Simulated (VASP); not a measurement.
Runs of VASP 6.6.1 on Ti2CCl2. The cell holds a slab with vacuum, 10 atoms: a = 3.234 Å, b = 3.234 Å, c = 29.807 Å, α = 90.00°, β = 90.00°, γ = 120.00°. 

| level | potentials or basis | gap on the mesh (eV) | largest force (eV/Å) | work function (eV) |
| --- | --- | --- | --- | --- |
| RPBE | VASP PAW PBE potentials, release 64 (Cl, Ti_sv, C) | none | 0.23 | 4.43 |
| PW91 | VASP PAW PBE potentials, release 64 (Cl, Ti_sv, C) | none | 0.25 | (a) |
| BLYP | VASP PAW PBE potentials, release 64 (Cl, Ti_sv, C) | none | 0.35 | 4.38 |
| revPBE | VASP PAW PBE potentials, release 64 (Cl, Ti_sv, C) | none | 0.23 | 4.43 |
| LDA | VASP PAW LDA potentials, release 64 (Cl, Ti_sv, C) | none | 0.69 | (b) |
| PBEsol | VASP PAW PBE potentials, release 64 (Cl, Ti_sv, C) | none | 0.43 | 4.57 |

Alike in all rows: task work function; no spin polarisation; cell as given; k mesh 7 × 7 × 1; cutoff (eV) 520; smearing fermi-dirac 0.05 eV.

Task: Fill in the values left out.

Result: (a) 4.61; (b) 4.83.

Caveats: semilocal functionals often make such compounds metallic where correlation or magnetic order opens a gap, which also shifts bond lengths; the PAW data sets were made with another functional, which shifts forces and pressure a little (some runs).

A gap of «none» marks a metal or a gap under the smearing width.

Runs at the PBE level aren't shown here.

Run times: 6 timed runs behind this took 4.3 to 8.2 min of wall time each (median 5.3 min), on one MPI rank of Intel Xeon Platinum 8175M (Skylake/Cascade Lake). Launch command: `mpirun -np 1 vasp_std > vasp.out`. The hosts were shared with other jobs.
